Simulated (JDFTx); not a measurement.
TiPd under changes of volume

One of the cells (16.079 Å³/atom); the others are scaled copies at fixed shape and fractional positions:

```
Pd Ti
1.0
     3.18000    0.00000    0.00000
     0.00000    3.18000    0.00000
     0.00000    0.00000    3.18000
Pd Ti
1 1
Direct
  0.00000 0.00000 0.00000
  0.50000 0.50000 0.50000
```

* Program: JDFTx 1.7.0 (patched build)
* Functional: r2SCAN
* Potentials or basis: SG15-PBE-1.2 with smoothed tails
* Cutoff: 1088 eV
* Density cutoff: 8708 eV
* k mesh: 6 × 6 × 6
* Occupations: fermi-dirac, width 0.05 eV
* Spin: no spin polarisation

```csv
volume (Å³/atom),energy over the lowest point (meV/atom),pressure (GPa)
15.114,7.63,5.7
15.436,0.11,1.8
15.757,0.00,-1.7
16.079,?,?
16.400,19.14,-7.6
16.722,36.99,-10.1
17.043,59.53,-12.3
```

**Question.** What does the run at 16.079 Å³/atom give?

**Answer.** Energy over the lowest point 6.59 meV/atom; pressure -4.8 GPa.

Worked out: A Birch-Murnaghan fit of order 3 (a polynomial in V^(-2/3)) to the other rows has its minimum at 15.60 Å³/atom with B0 = V·E''(V) = 170 GPa and B' = 4.5. It gives 6.62 meV/atom at 16.079 Å³/atom, against the run's 6.59, and -dE/dV = -4.8 GPa, against -4.8.

Energies are extrapolated to zero smearing.

Caveats: the potentials were made for another functional, which shifts forces and pressure.

Cost: 7 timed runs behind this (r2SCAN equation of state; inputs of 2 atoms) took 86 s to 2.4 min of wall time each (median 95 s), on one thread of Intel Xeon 6975P-C (Granite Rapids). Launch command: `jdftx -c 1 -i TiPd.in -o TiPd.out`. The hosts were shared, so the times are rough.
